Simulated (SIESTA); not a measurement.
**HfSeS in SIESTA: convergence with real-space mesh cutoff**

The system is HfSeS.

```xyz
3
Lattice="3.7020 0.0000 0.0000 -1.8510 3.2061 0.0000 0.0000 0.0000 6.2832" Properties=species:S:1:pos:R:3 pbc="T T T"
Hf    0.0008    0.0022    6.1880
Se    0.0045    2.1731    1.5535
S     1.8939    1.1171    4.7838
```

The cell comes from a database or a generator and needn't be the stable form of this composition.

The cell isn't the ideal one: atoms moved at random, drawn with an rms of 0.05 Å.

* Program: SIESTA 5.4.2
* Task: single point
* Functional: RPBE
* Potentials or basis: PseudoDojo 0.4 standard (PBE files)
* Basis: DZP (energy shift 0.002 Ry)
* Grid cutoff: 100 Ry
* Energy shift: 0.002 Ry
* k mesh: 6 × 6 × 4
* Occupations: fermi-dirac, width 0.05 eV
* Spin: no spin polarisation

These are the settings of the first run; the series varies real-space mesh cutoff, with any setting tied to it.

Hardware: 1 thread of Arm Neoverse V2, on a shared host.

Task: The values tried are 100 Ry, 150 Ry, 200 Ry, 300 Ry, 400 Ry, 500 Ry, 700 Ry, 900 Ry, 1200 Ry, loosest first. From which on does the energy stay within 1 meV/atom of the tightest run that finished?

Result: From 700 Ry on.

| real-space mesh cutoff | energy less the tightest run, at zero smearing (meV/atom) | pressure (GPa) | largest force (eV/Å) | SCF cycles | CPU time (s) | peak memory (GiB) |
| --- | --- | --- | --- | --- | --- | --- |
| 100 Ry | -183.63 | 4.88 | - | 10 | 13 | 0.17 |
| 150 Ry | -75.90 | 3.86 | 0.276 | 10 | 14 | 0.18 |
| 200 Ry | -26.62 | 3.34 | 0.290 | 11 | 18 | 0.19 |
| 300 Ry | -8.64 | 3.15 | 0.273 | 11 | 24 | 0.22 |
| 400 Ry | -4.75 | 3.11 | 0.275 | 11 | 29 | 0.24 |
| 500 Ry | -1.73 | 3.07 | 0.276 | 11 | 39 | 0.3 |
| 700 Ry | -0.82 | 3.06 | 0.275 | 11 | 51 | 0.36 |
| 900 Ry | -0.33 | 3.05 | 0.276 | 11 | 68 | 0.45 |
| 1200 Ry | 0.00 | 3.05 | 0.276 | 11 | 110 | 0.66 |

Against the tightest run, the pressure stays within 0.1 GPa from 300 Ry on; the largest force stays within 0.005 eV/Å from 300 Ry on. Values are those asked for, which the program may round to a finer grid. The tightest run that finished is the yardstick and may itself not be fully converged.

Caveat, for the tightest run too: semicore shells carry a single zeta, which can move pressures by several GPa and volumes by a few percent; the potentials were made for another functional, which shifts forces and pressure; the basis of atomic orbitals isn't converged, which shifts pressures, moduli and gaps.
